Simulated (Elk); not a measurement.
# Density of states of HoPd

```cif
data_structure
_symmetry_space_group_name_H-M 'P 1'
_symmetry_Int_Tables_number 1
_cell_length_a 3.4690
_cell_length_b 3.4690
_cell_length_c 3.4690
_cell_angle_alpha 90.000
_cell_angle_beta 90.000
_cell_angle_gamma 90.000
_cell_volume 41.75
loop_
_atom_site_label
_atom_site_type_symbol
_atom_site_fract_x
_atom_site_fract_y
_atom_site_fract_z
_atom_site_occupancy
Ho1 Ho 0.00000 0.00000 0.00000 1
Pd1 Pd 0.50000 0.50000 0.50000 1
```

The runs use the primitive cell with vectors (3.469, 0.000, 0.000), (0.000, 3.469, 0.000), (0.000, 0.000, 3.469) Å, to which the k mesh refers.

The cell comes from COD entry 1538954, which wasn't checked; take it as a given geometry.

Semilocal functionals without a Hubbard term describe localised f shells poorly; where the shell is localised, the real material differs.

Runs of this kind can end on a higher state of the open shell or of the magnetic order, so this needn't be the ground state of the method.

No spin–orbit coupling, which matters for the heavy atoms here.

All numbers below come from Elk 11.2.3 with local patches, DFT, PBE, all-electron APW+lo, Dirac cores, scalar-relativistic bands.

Numerical set-up: a Γ-centred 10×10×10 k mesh, Fermi–Dirac smearing of 0.0544 eV, R·Kmax = 8 on the mean sphere radius, lmax = 10, spin-polarised from start moments Ho1 up, ending with a cell moment of 3.51 μB; no run of a second program bears this one out, and levels, gaps and moments can depend on Elk's basis and start.

Problem. Which of the resolved shells contributes most within 0.3 eV of the Fermi level?

Solution. Ho f, with 75 % of all states there; Pd d follows with 5 %.

Problem. Where is the centre of the filled Ho f states between -15 eV and the top of the filled states?

Solution. -1.81 eV from the Fermi level.

Problem. Tabulate the density of states.

Solution. States per eV and cell, averaged over 0.6 eV, from -5.5 to 3.5 eV, with energies (bin centres) from the Fermi level; empty bins are left out. The partial columns, the largest 4 alone, are parts inside the muffin-tin spheres by angular momentum, or the part between the spheres (interstitial), summed over atoms of an element and both spins.
```csv
E (eV),spin-up,spin-down,Ho f,Pd d,interstitial,Ho d
-5.3,0.09,0.08,0.00,0.00,0.09,0.00
-4.8,0.18,0.15,0.00,0.03,0.16,0.00
-4.2,1.56,1.23,0.08,1.52,0.75,0.12
-3.6,2.96,2.70,0.33,3.77,1.05,0.23
-3.0,6.85,3.57,3.65,5.41,0.93,0.22
-2.4,4.86,1.49,3.51,2.18,0.42,0.06
-1.9,5.03,0.47,4.30,0.68,0.29,0.05
-1.3,0.69,0.52,0.30,0.31,0.29,0.09
-0.7,0.36,2.02,1.64,0.22,0.25,0.10
-0.1,0.45,5.21,4.67,0.19,0.41,0.17
0.5,0.65,1.53,0.96,0.23,0.48,0.24
1.0,0.67,4.59,4.07,0.21,0.46,0.31
1.6,1.16,1.22,0.40,0.26,0.73,0.73
2.2,0.59,1.11,0.05,0.21,0.59,0.65
2.8,0.89,0.54,0.02,0.11,0.47,0.69
3.3,0.68,0.79,0.03,0.10,0.46,0.74
```

Run time: the Elk run behind this (2 atoms in its input) needed 4.7 min of wall time on one thread of Arm Neoverse V1. The command was `OMP_NUM_THREADS=1 elk`. The host was shared with other jobs, which can slow a run.
